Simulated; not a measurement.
# EuAl2Ge2 (P-3m1): band structure with PBE

Aim: the band structure of EuAl2Ge2 with PBE.

Program: an electronic-structure code. These are calculated values, not measurements. Logs are shortened: lines on timing, memory, paths and dates and some standing lists are left out, and cuts for length are marked.

## Step 1: Starting point

It takes space group P-3m1 (No. 164, trigonal). Conventional cell: a = 4.214 Å, b = 4.214 Å, c = 7.320 Å, α = 90.00°, β = 90.00°, γ = 120.00°. Eu (site symmetry -3m) is surrounded by 6 Ge at 3.13 Å and 6 Al at 3.60 Å. Around Ge (site symmetry 3m) lie 4 Al at 2.53 to 2.71 Å. Al (site symmetry 3m) has 4 Ge at 2.53 to 2.71 Å as nearest neighbours.

## Step 2: Band structure, PBE, collinear spin, ferromagnetic start

input.yaml

```yaml
crystal:
  lattice:
    - [4.214, 0.0, 0.0]
    - [-2.107, 3.6494310515, 0.0]
    - [0.0, 0.0, 7.32]
  atoms:
    - { symbol: Eu, position: [0.0, 0.0, 0.0], spin: 7.0 }
    - { symbol: Ge, position: [0.6666666667, 0.3333333333, 0.7316] }
    - { symbol: Ge, position: [0.3333333333, 0.6666666667, 0.2684] }
    - { symbol: Al, position: [0.6666666667, 0.3333333333, 0.3617] }
    - { symbol: Al, position: [0.3333333333, 0.6666666667, 0.6383] }
hamiltonian:
  xc: pbe
  pseudopotentials: { kind: paw }
magnetization:
  spin_polarized: true
kpoints:
  mp_grid: { grid: [7, 7, 4] }
  band_path:
    path:
      - [[0.0, 0.0, 0.0], [0.5, 0.0, 0.0], [0.3333333333, 0.3333333333, 0.0], [0.0, 0.0, 0.0], [0.0, 0.0, 0.5], [0.5, 0.0, 0.5], [0.3333333333, 0.3333333333, 0.5], [0.0, 0.0, 0.5]]
      - [[0.5, 0.0, 0.5], [0.5, 0.0, 0.0]]
      - [[0.3333333333, 0.3333333333, 0.0], [0.3333333333, 0.3333333333, 0.5]]
    npoints: 14
scf:
  occupations: { method: fermi_dirac, width: 0.05 }
  n_extra_bands: 12
output:
  forces: true
  stress: true
  eigenvalues: true
  fatbands: false
  write_density: true
  write_potential: true
  elf: true
  volumetric_format: npy
```

Potentials or basis: built-in PAW.

On the command line:

```console
$ dft run input.yaml --threads 2 --pin off --max-ram 5632MiB --backend cpu --events-out ev --progress --plain --runs-dir out
```

Output:

```text
Warning: RAYON_NUM_THREADS=2 ignored (pool sized by the plan → 2); use --threads N
scf.n_extra_bands = 12 over 26 filled bands (N_el = 51.0): the run solves 38 bands
Engine: dft, x86_64-unknown-linux-gnu
Pseudopotentials: kind: paw
Pseudopotential: Eu, paw, valence charge 17, recommended cutoff 420 eV (normal), Eu.paw
Pseudopotential: Ge, paw, valence charge 14, recommended cutoff 420 eV (normal), Ge.paw
Pseudopotential: Al, paw, valence charge 3, recommended cutoff 420 eV (normal), Al.paw
Functional definition: PBE
  parameter kappa = 0.804
  parameter beta = 0.06672455060314922
  exchange = pbe_x(kappa = kappa, mu = beta*pi^2/3)
  correlation = pbe_c(beta = beta)
Crystal: 5 atoms, lattice volume = 112.572 Å³
Basis set: ecut = 420 eV, 2203 PW (Γ), exchange–correlation on 60×60×100 points (8 copies of the dense FFT grid, shifted against one another)
Bands: 38, of which v1, the nominal top of the filled ones, is band 26 counted from 1 (25 counted from 0)
Symmetry: 12 space group operations
Space group: P-3m1 (ITA 164), of the structure as read, at distance tolerance 4.8e-5 Å
Magnetic group: BNS 164.85 (UNI 1315), of the structure as read, at distance tolerance 4.8e-5 Å
k-points: 28 of 196
Non-local potential: Eu, projectors of the file, l = 0: 3, l = 1: 2, l = 2: 2, l = 3: 3
Non-local potential: Ge, projectors of the file, l = 0: 2, l = 1: 2, l = 2: 3, l = 3: 1
Non-local potential: Al, projectors of the file, l = 0: 2, l = 1: 2, l = 2: 1
PAW form: soft (Blöchl's): semilocal exchange-correlation on the pseudo side does not see the compensation charge
PAW one-centre angular grid: Eu, 590 points (default); XC on 64 Gauss nodes
PAW one-centre angular grid: Ge, 590 points (default); XC on 64 Gauss nodes
PAW one-centre angular grid: Al, 110 points (default); XC on 64 Gauss nodes
Initial density: superposition of atomic densities (chi_scale 0.1, normalization cell)
Starting moments: Σ|m| = 7 μB on 1 of 5 sites
Initial wavefunctions: pseudopotential atomic-orbital guess
Functional: x = pbe(κ = 0.804, μ = 0.2195149727645171), c = pbe(β = 0.06672455060314922)
iter 1 solved again at ethr=2.87e-3 eV; its pass at ethr=3.10e-3 eV (dr2=1.46e0 eV) is discarded
SCF iter   1: F=—  HF=-18433.115421 eV  |F-HF|=—  |Δ(HF+E_count)|=         —  Δρ=2.63e-2 (↑2.63e-2 ↓1.92e-2)  dr2=1.46e0  dr2_m=2.96e-1  M=6.771 μB ∫|m|=6.919 μB  β_m=0.30  ethr=2.87e-3  ⟨swp⟩=1.1  Hψ=11728  notcnv=0
Mixer restart at iter 1: flushing history
preconditioner: auto → Kerker (q_TF=auto, 2.391 Å⁻¹)  [metal: Δε(μ)=0.027 eV  Ē_g=17.393 eV  σ=0.050 eV  W_gap=0.13  n_scr=22 (ndim 8)  ℏωp=24.5 eV  f_vac=0.000  D(μ)=5.49/eV (n_scr^D=36)]
spin=Collinear: Kerker preconditioning applied to the charge; magnetization (m = ρ↑ − ρ↓) channel mixes plain (no charge-response kernel on spin).
SCF iter   2: F=—  HF=-18433.254205 eV  |F-HF|=—  |Δ(HF+E_count)|=   1.39e-1  Δρ=1.84e-2 (↑1.84e-2 ↓1.47e-2)  dr2=9.33e-1  dr2_m=1.36e-1  M=6.776 μB ∫|m|=6.931 μB  β_m=0.63  ethr=2.87e-3  ⟨swp⟩=2.0  Hψ=2742  notcnv=0
SCF iter   3: F=—  HF=-18433.463315 eV  |F-HF|=—  |Δ(HF+E_count)|=   2.09e-1  Δρ=1.26e-2 (↑1.26e-2 ↓3.60e-3)  dr2=2.71e-1  dr2_m=4.01e-2  M=6.832 μB ∫|m|=7.044 μB  β_m=0.58  ethr=1.83e-3  ⟨swp⟩=2.4  Hψ=3321  notcnv=0  defer=57
SCF iter   4: F=—  HF=-18433.570455 eV  |F-HF|=—  |Δ(HF+E_count)|=   1.07e-1  Δρ=4.66e-3 (↑4.66e-3 ↓2.22e-3)  dr2=8.41e-2  dr2_m=3.39e-3  M=6.856 μB ∫|m|=7.079 μB  β_m=0.79  ethr=5.32e-4  ⟨swp⟩=3.2  Hψ=4364  notcnv=0  defer=118
SCF iter   5: F=—  HF=-18433.611222 eV  |F-HF|=—  |Δ(HF+E_count)|=   4.08e-2  Δρ=9.69e-4 (↑9.69e-4 ↓8.24e-4)  dr2=7.38e-3  dr2_m=2.34e-4  M=6.891 μB ∫|m|=7.114 μB  β_m=0.88  ethr=1.65e-4  ⟨swp⟩=3.4  Hψ=4969  notcnv=0  defer=128
SCF iter   6: F=—  HF=-18433.611324 eV  |F-HF|=—  |Δ(HF+E_count)|=   1.02e-4  Δρ=5.48e-4 (↑5.48e-4 ↓4.42e-4)  dr2=1.15e-3  dr2_m=2.75e-5  M=6.890 μB ∫|m|=7.112 μB  β_m=0.89  ethr=1.45e-5  ⟨swp⟩=2.1  Hψ=3936  notcnv=0  defer=148
SCF iter   7: F=—  HF=-18433.611592 eV  |F-HF|=—  |Δ(HF+E_count)|=   2.67e-4  Δρ=3.56e-4 (↑3.56e-4 ↓2.58e-4)  dr2=4.31e-4  dr2_m=1.47e-5  M=6.886 μB ∫|m|=7.106 μB  β_m=0.82  ethr=2.25e-6  ⟨swp⟩=2.0  Hψ=3816  notcnv=0  defer=169
SCF iter   8: F=—  HF=-18433.611592 eV  |F-HF|=—  |Δ(HF+E_count)|=   1.59e-7  Δρ=2.06e-4 (↑2.06e-4 ↓1.04e-4)  dr2=1.29e-4  dr2_m=8.06e-6  M=6.884 μB ∫|m|=7.104 μB  β_m=0.91  ethr=8.45e-7  ⟨swp⟩=2.8  Hψ=3785  notcnv=0  defer=166
SCF iter   9: F=—  HF=-18433.611634 eV  |F-HF|=—  |Δ(HF+E_count)|=   4.26e-5  Δρ=8.27e-5 (↑8.27e-5 ↓3.59e-5)  dr2=1.98e-5  dr2_m=1.34e-6  M=6.883 μB ∫|m|=7.104 μB  β_m=0.96  ethr=2.54e-7  ⟨swp⟩=2.0  Hψ=3492  notcnv=0  defer=172
SCF iter  10: F=—  HF=-18433.612100 eV  |F-HF|=—  |Δ(HF+E_count)|=   4.66e-4  Δρ=8.58e-6 (↑8.58e-6 ↓7.96e-6)  dr2=7.87e-7  dr2_m=1.77e-9  M=6.882 μB ∫|m|=7.103 μB  β_m=0.98  ethr=3.88e-8  ⟨swp⟩=2.0  Hψ=3561  notcnv=0  defer=176
SCF iter  11: F=—  HF=-18433.612101 eV  |F-HF|=—  |Δ(HF+E_count)|=   3.52e-7  Δρ=5.89e-6 (↑5.89e-6 ↓2.89e-6)  dr2=1.59e-7  dr2_m=6.47e-9  M=6.882 μB ∫|m|=7.103 μB  β_m=0.99  ethr=1.54e-9  ⟨swp⟩=2.0  Hψ=2749  notcnv=0  defer=176
SCF iter  12: F=—  HF=-18433.612101 eV  |F-HF|=—  |Δ(HF+E_count)|=   6.13e-8  Δρ=1.97e-6 (↑1.97e-6 ↓8.95e-7)  dr2=1.01e-8  dr2_m=9.95e-10  M=6.882 μB ∫|m|=7.103 μB  β_m=0.99  ethr=3.11e-10  ⟨swp⟩=2.0  Hψ=3565  notcnv=0  defer=176
SCF iter  13: F=-18433.612101 eV  HF=-18433.612101 eV  |F-HF|=4.92e-8  |Δ(HF+E_count)|=   1.11e-8  Δρ=6.51e-6 (↑6.51e-6 ↓5.11e-7)  dr2=5.34e-8  dr2_m=1.07e-8  M=6.882 μB ∫|m|=7.103 μB  ethr=1.99e-11  ⟨swp⟩=11.7  Hψ=13693  notcnv=0
SCF 1 converged in 13 iterations: F = -18433.612101 eV  dr2 = 5.34e-8
NSCF: frozen V_eff on 129 k-points
SCF converged after 13 iterations
Magnetization: 6.8823 μB (28.9412 up, 22.0588 down)
Absolute magnetization: 7.1039 μB (∫|ρ↑−ρ↓|, with the PAW one-centre terms)
Spin contamination: 0.0617 ħ² per cell (⟨S²⟩ above its minimum at these occupations)
Per-site moments (μB) at R_I (Å): [(6.732271620564779, 1.2899623777631253), (-0.027415417699688784, 1.042384662217494), (-0.027415417699688707, 1.042384662217494), (-0.00629275356681635, 1.042384662217494), (-0.006292753566816208, 1.042384662217494)]
Free energy (F): -18433.612101 eV
Harris-Foulkes:  -18433.612101 eV  (|F-HF|=4.92e-8)
Internal energy: -18433.590671 eV  (E = F + TS)
E sigma→0 (E₀):  -18433.601386 eV
Entropy (-TS):   -0.021430 eV (-4.286 meV/atom)
Fermi energy:    9.138708 eV
--- Per-component energies (eV) ---
  E_band       = -281.520638
  E_kinetic    = 623.220942
  E_local      = -7421.192781  (includes V_loc(G=0)·N_el)
  E_nonlocal   = 1324.535234
  E_hartree    = 3217.802307
  E_xc         = -410.014139
  E_vxc        = -392.923923  (∫ρ·V_xc dr)
  E_paw        = -11358.948358  (= ΣΔE_a)
  E_vpaw       = -850.778856  (= ΣTr[D̂ρ^β])
  E_aug_tail   = 0.000617  (compensation charges beyond the density's cutoff)
  E_ewald      = -4408.994492
  E_smearing   = -0.021430  (= −TS)
  E_closure    = 0.000000  (closes the sum)
  Σ components = -18433.612101   (vs F -18433.612101, Δ=0.00e0)
--- Forces (eV/Å), atoms counted from 1 ---
  atom   1  Eu    -0.00000000     0.00000000     0.00000000
  atom   2  Ge     0.00000000     0.00000000     0.08209543
  atom   3  Ge    -0.00000000     0.00000000    -0.08209543
  atom   4  Al     0.00000000     0.00000000     0.34074237
  atom   5  Al    -0.00000000     0.00000000    -0.34074237
  max |Σ_I F_I| component: 5.25e-31 eV/Å
--- Stress (GPa, compression-positive) ---
        1.276327       0.000000      -0.000000
        0.000000       1.276327      -0.000000
        0.000000       0.000000      -2.536810
  P = ⅓ Tr σ = 0.0053 GPa (0.053 kbar)
--- Band table (eV; the first three rows and the last of 56) ---
  k-point 0 ↑: bands = ["-32.1370", "-14.8642", "-14.8642", "-14.8638", "-14.8638", "-14.8542", "-14.8539", "-14.8402", "-14.8402", "-14.8396", "-14.8396", "-10.9777", "-10.8160", "-10.8160", "-1.7714", "0.0740", "3.9299", "7.6154", "7.6154", "8.4707", "8.4840", "8.4840", "8.6680", "8.8167", "8.8167", "8.9043", "9.1710", "9.6458", "9.6458", "9.8187", "10.1400", "10.9219", "10.9219", "11.0010", "11.4338", "11.4338", "12.0665", "12.0665"]
  k-point 1 ↑: bands = ["-32.1370", "-14.8654", "-14.8654", "-14.8625", "-14.8625", "-14.8541", "-14.8539", "-14.8401", "-14.8401", "-14.8397", "-14.8397", "-10.9781", "-10.8160", "-10.8160", "-1.6491", "-0.2093", "4.4882", "7.7107", "7.7268", "7.7268", "8.4292", "8.4292", "8.6420", "8.8204", "8.8204", "8.8896", "8.9043", "9.2767", "9.2767", "9.3328", "10.8028", "10.8028", "10.8480", "11.7075", "11.9236", "11.9236", "12.6362", "12.6362"]
  k-point 2 ↑: bands = ["-32.1370", "-14.8660", "-14.8660", "-14.8620", "-14.8620", "-14.8541", "-14.8540", "-14.8400", "-14.8400", "-14.8397", "-14.8397", "-10.9786", "-10.8160", "-10.8160", "-1.4769", "-0.5197", "5.4071", "6.5111", "7.9102", "7.9102", "8.2907", "8.2907", "8.6899", "8.8241", "8.8241", "8.8531", "8.9043", "9.0232", "9.0232", "9.2462", "10.6510", "10.6510", "10.9119", "12.2596", "12.7278", "12.7278", "13.2243", "13.2243"]
  k-point 27 ↓: bands = ["-29.0822", "-14.8711", "-14.8698", "-14.8694", "-14.8660", "-14.8579", "-14.8577", "-14.8467", "-14.8463", "-14.8456", "-14.8448", "-8.7442", "-8.6736", "-8.6619", "0.1273", "0.6495", "3.5699", "3.9618", "5.3508", "6.2370", "6.9279", "7.6260", "10.3719", "10.4578", "12.3896", "12.7132", "12.8653", "13.3039", "13.4162", "13.4460", "13.5094", "13.5618", "13.8219", "13.8805", "14.0351", "14.5425", "14.7861", "15.2832"]
```

Run time: 12 s. Hardware: 2 threads of Intel Xeon 6975P-C (Granite Rapids), shared host; peak memory 0.78 GiB.

What came out:

* Free energy: -18433.6121 eV
* Pressure: 0.0 GPa
* Largest force: 0.341 eV/Å
* Band gap on the k mesh: none (metal or under the smearing width)
* Net moment: 6.88 μB per cell
* Absolute moment: 7.10 μB per cell
* Site moments: Eu +6.73; Ge -0.03; Al -0.01 μB

Forces on the atoms (eV/Å):
```
Eu   0.000  0.000  0.000
Ge   0.000  0.000  0.082
Ge   0.000  0.000 -0.082
Al   0.000  0.000  0.341
Al   0.000  0.000 -0.341
```

Levels at the corners of the path, in eV from the Fermi level:
Spin up:
| point | band 27 | band 28 | band 29 | band 30 | band 31 | band 32 |
| --- | --- | --- | --- | --- | --- | --- |
| Γ | 0.03 | 0.51 | 0.51 | 0.68 | 1.00 | 1.78 |
| M | -0.29 | -0.28 | -0.24 | -0.22 | 1.67 | 2.38 |
| K | -0.29 | -0.29 | -0.24 | 1.83 | 2.36 | 2.36 |
| Γ | 0.03 | 0.51 | 0.51 | 0.68 | 1.00 | 1.78 |
| A | -0.23 | -0.12 | -0.12 | 0.11 | 1.51 | 1.51 |
| L | -0.28 | -0.23 | -0.16 | -0.06 | 0.67 | 1.57 |
| H | -0.26 | -0.26 | -0.25 | 1.01 | 1.01 | 3.36 |
| A | -0.23 | -0.12 | -0.12 | 0.11 | 1.51 | 1.51 |
| L | -0.28 | -0.23 | -0.16 | -0.06 | 0.67 | 1.57 |
| M | -0.29 | -0.28 | -0.24 | -0.22 | 1.67 | 2.38 |
| K | -0.29 | -0.29 | -0.24 | 1.83 | 2.36 | 2.36 |
| H | -0.26 | -0.26 | -0.25 | 1.01 | 1.01 | 3.36 |
Spin down:
```csv
point,band 20,band 21,band 22,band 23,band 24,band 25
Γ,-0.07,-0.01,-0.01,0.42,1.21,1.95
M,-2.40,-2.20,-1.57,-0.23,1.99,2.29
K,-2.29,-2.09,-2.09,1.99,2.74,2.74
Γ,-0.07,-0.01,-0.01,0.42,1.21,1.95
A,-1.12,-0.70,-0.70,0.16,1.52,1.91
L,-2.65,-1.09,-0.82,0.22,0.46,1.76
H,-3.12,-1.89,-1.89,1.34,1.34,3.43
A,-1.12,-0.70,-0.70,0.16,1.52,1.91
L,-2.65,-1.09,-0.82,0.22,0.46,1.76
M,-2.40,-2.20,-1.57,-0.23,1.99,2.29
K,-2.29,-2.09,-2.09,1.99,2.74,2.74
H,-3.12,-1.89,-1.89,1.34,1.34,3.43
```

Caveat: spin-orbit coupling is left out, which moves the levels of the heavy elements; without U or exact exchange the f levels are misplaced, which can close gaps and shift moments and volumes.
